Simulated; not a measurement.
The system is InP.

```
In P
1.0
     4.16811    0.00000    0.00000
    -2.08406    3.60969    0.00000
     0.00000    0.00000    6.83999
In P
2 2
Direct
  0.33333 0.66667 0.00020
  0.66667 0.33333 0.50020
  0.33333 0.66667 0.37480
  0.66667 0.33333 0.87480
```

Measurements of this composition are mostly on another form, of space group No. 216.

* Program: an electronic-structure code
* Task: single point
* Functional: PBE
* Potentials or basis: built-in PAW
* Cutoff: 420 eV (not typed: the program's choice for these potentials)
* k mesh: 7 × 7 × 4
* Occupations: fermi-dirac, width 0.05 eV
* Spin: no spin polarisation

On this cell: pressure 1.7 GPa; largest force under 0.003 eV/Å; band gap on the k mesh 0.66 eV, direct.

The same run follows on a disturbed copy (atoms moved at random, drawn with an rms of 0.05 Å):

```xyz
4
Lattice="4.1681 0.0000 0.0000 -2.0841 3.6097 0.0000 0.0000 0.0000 6.8400" Properties=species:S:1:pos:R:3 pbc="T T T"
In   -0.0398    2.3966    0.0715
In    2.0847    1.1648    3.4281
P     0.0456    2.3995    2.5483
P     2.0917    1.2468    5.9965
```

What does the disturbed cell give?

The energy moves by +15.4 meV/atom; pressure 1.9 GPa; largest force 0.928 eV/Å; band gap on the k mesh 0.56 eV, direct.

Forces on the atoms (eV/Å):
```
In   0.375  0.369 -0.764
In   0.316  0.244  0.119
P   -0.323 -0.209  0.613
P   -0.369 -0.404  0.032
```

Stress tensor (GPa, compression positive):
```
 1.57 -0.03  0.79
-0.03  1.02  0.62
 0.79  0.62  3.11
```

Caveats: odd divisions of the mesh miss points on the zone boundary, where band edges often lie, so the gap on the mesh can be too wide; spin-orbit coupling is left out, which moves the levels of the heavy elements.

Of two timed runs behind this (PBE single point; inputs of 4 atoms), the shorter needed 13 s of wall time and the longer 32 s, on one thread of Intel Xeon at 2.3 GHz. Launch command: `dft run input.yaml --threads 1 --pin off --max-ram 3584MiB --backend cpu --events-out ev --progress --plain --runs-dir out`. The hosts were shared, and the program was a development build.
